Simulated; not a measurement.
A plane-wave DFT run (scalar-relativistic PAW potentials unless the input names others): input and command.

```yaml
crystal:
  lattice:
    - [4.3397333605, 0.0, 0.0]
    - [-2.1698666802, 3.7583193358, 0.0]
    - [0.0, 0.0, 22.8756684711]
  atoms:
    - { symbol: Ge, position: [0.0, 0.0, 0.5] }
    - { symbol: Sb, position: [0.6666666667, 0.3333333333, 0.915704913] }
    - { symbol: Sb, position: [0.3333333333, 0.6666666667, 0.3437044262] }
    - { symbol: Sb, position: [0.3333333333, 0.6666666667, 0.084295087] }
    - { symbol: Sb, position: [0.6666666667, 0.3333333333, 0.6562955738] }
    - { symbol: Te, position: [0.3333333333, 0.6666666667, 0.8423779944] }
    - { symbol: Te, position: [0.6666666667, 0.3333333333, 0.1576220056] }
    - { symbol: Te, position: [0.0, 0.0, 0.7293826712] }
    - { symbol: Te, position: [0.6666666667, 0.3333333333, 0.4288862981] }
    - { symbol: Te, position: [0.3333333333, 0.6666666667, 0.5711137019] }
    - { symbol: Te, position: [0.0, 0.0, 0.0] }
    - { symbol: Te, position: [0.0, 0.0, 0.2706173288] }
basis:
  ecutwfc: 420
kpoints:
  mp_grid: { grid: [12, 12, 2] }
hamiltonian:
  xc: pbesol
  pseudopotentials: { kind: nc }
scf:
  occupations: { method: gaussian, width: 0.1 }
  max_iter: 50
output:
  forces: true
  eigenvalues: true
  stress: true
magnetization:
  spin_polarized: true
  spin_orbit: true
```

```bash
dft run input.yaml --threads 2 --pin off --max-ram 5120MiB --backend cpu --events-out ev --progress --plain --runs-dir out
```

Problem. What is wrong with this input?

Solution. The program refuses it, because of spin-orbit coupling on scalar files and without noncollinear: true (magnetization: not typed → {"spin_polarized": true, "spin_orbit": true}; hamiltonian.pseudopotentials: not typed → {"kind": "nc"}). Without those keys it is accepted.

Abridged log:
```
Error: 2 input errors — fix all and re-run
  1. inconsistent input (magnetization.spin_orbit, magnetization.noncollinear): true requires noncollinear: true — spin–orbit coupling acts on 2-spinor wavefunctions; set both flags
  2. inconsistent input (magnetization.spin_orbit, hamiltonian.pseudopotentials.kind): true requires a fully-relativistic hamiltonian.pseudopotentials.kind (nc_fr or paw_fr), or kind: all_electron without datasets and paw, which then solves Dirac's equation on LAPW. paw_fr resolves this project's PAW files (source: dft) by j as it reads them
```